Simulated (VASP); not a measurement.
Runs of VASP 6.6.1 on YScO3. The structure is hexagonal, space group P6_3/mmc (No. 194). Conventional cell: a = 3.549 Å, b = 3.549 Å, c = 12.197 Å, α = 90.00°, β = 90.00°, γ = 120.00°. Around Y (site symmetry -3m) lie 6 O at 2.28 Å. Sc (site symmetry -6m2) is surrounded by 5 O at 2.05 Å. Around O (site symmetry 3m) lie 1 Sc at 2.05 Å and 3 Y at 2.28 Å. O (site symmetry -6m2) has 3 Sc at 2.05 Å as nearest neighbours. The cell comes from a database or a generator and needn't be the stable form of this composition.

```tsv
level	potentials or basis	k mesh	cutoff (eV)	smearing	gap on the mesh (eV)	pressure (GPa)
r2SCAN	VASP PAW PBE potentials, release 64 (Y_sv, Sc_sv, O)	6 × 6 × 2	520	gaussian 0.02 eV	3.72	3.4
PBEsol	VASP PAW PBE potentials, release 64 (Y_sv, Sc_sv, O)	6 × 6 × 2	520	gaussian 0.5 eV	3.19	0.2
PBEsol	VASP PAW PBE potentials, release 64 (Y_sv, Sc_sv, O)	6 × 6 × 2	700	gaussian 0.02 eV	3.20	(b)
PBEsol	VASP PAW PBE potentials, release 64 (Y_sv, Sc_sv, O_h)	6 × 6 × 2	900	gaussian 0.02 eV	3.20	(a)
PBEsol	VASP PAW PBE potentials, release 64 (Y_sv, Sc_sv, O)	12 × 12 × 4	520	gaussian 0.02 eV	3.20	0.2
```

Alike in all rows: task single point; no spin polarisation; cell as given.

**Question.** Estimate the missing entries.

**Answer.** (a) -0.2; (b) 0.0.

Caveats: the PAW data sets were made with another functional, which shifts forces and pressure a little; the cutoff is under 1.25 times the usual one of these potentials, so pressure, stress and relaxed cells hold a basis-set (Pulay) error (some runs).

A k mesh can miss the band edges, and the runs leave out spin-orbit coupling on Y.

Wall time of the runs with 10 atoms in the input: PBEsol single point (4 runs), 2.3 to 11 min each; r2SCAN single point, 13 min. They ran on one MPI rank of Intel Xeon 6975P-C (Granite Rapids). Launch command: `mpirun -np 1 vasp_std > vasp.out`. Each time covers all that its run computed. The hosts were shared, so the times are rough.
